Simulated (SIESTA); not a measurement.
Runs of SIESTA 5.4.2 on AlAs. Symmetry: F-43m, No. 216, cubic system. Conventional cell: a = 5.661 Å, b = 5.661 Å, c = 5.661 Å, α = 90.00°, β = 90.00°, γ = 90.00°. As (site symmetry -43m) is surrounded by 4 Al at 2.45 Å. Al (site symmetry -43m) has 4 As at 2.45 Å as nearest neighbours. 

```tsv
level	potentials or basis	gap on the mesh (eV)	pressure (GPa)
RPBE	PseudoDojo 0.4 standard (PBE files), DZP (energy shift 0.003 Ry; two zetas on semicore shells)	(b)	4.9
PBE	PseudoDojo 0.4 standard (PBE files), TZDP (energy shift 0.003 Ry; two zetas on semicore shells)	(a)	3.6
PBEsol	PseudoDojo 0.4 standard (PBEsol files), DZP (energy shift 0.003 Ry; two zetas on semicore shells)	1.45	1.4
AM05	PseudoDojo 0.4 standard (PBEsol files), DZP (energy shift 0.003 Ry; two zetas on semicore shells)	1.53	1.4
```

Alike in all rows: task band structure; no spin polarisation; cell as given; k mesh 8 × 8 × 8; smearing fermi-dirac 0.05 eV; grid cutoff 500 Ry; energy shift 0.003 Ry.

**Question.** Estimate the missing entries.

**Answer.** (a) 1.49; (b) 1.66.

Caveats: the basis of atomic orbitals isn't converged, which shifts pressures, moduli and gaps; the potentials were made for another functional, which shifts forces and pressure (some runs).

A k mesh can miss the band edges, and the runs leave out spin-orbit coupling on As.

Wall-clock times with 2 atoms in the input: AM05 band structure, 31 s; PBEsol band structure, 31 s; RPBE band structure, 32 s; PBE band structure, 70 s. They ran on one thread of Intel Xeon 6975P-C (Granite Rapids). Launch command of the longest: `siesta AlAs.fdf > AlAs.out 2>&1`. The times give a sense of scale, and aren't a controlled comparison. The hosts were shared with other jobs, which can slow a run.
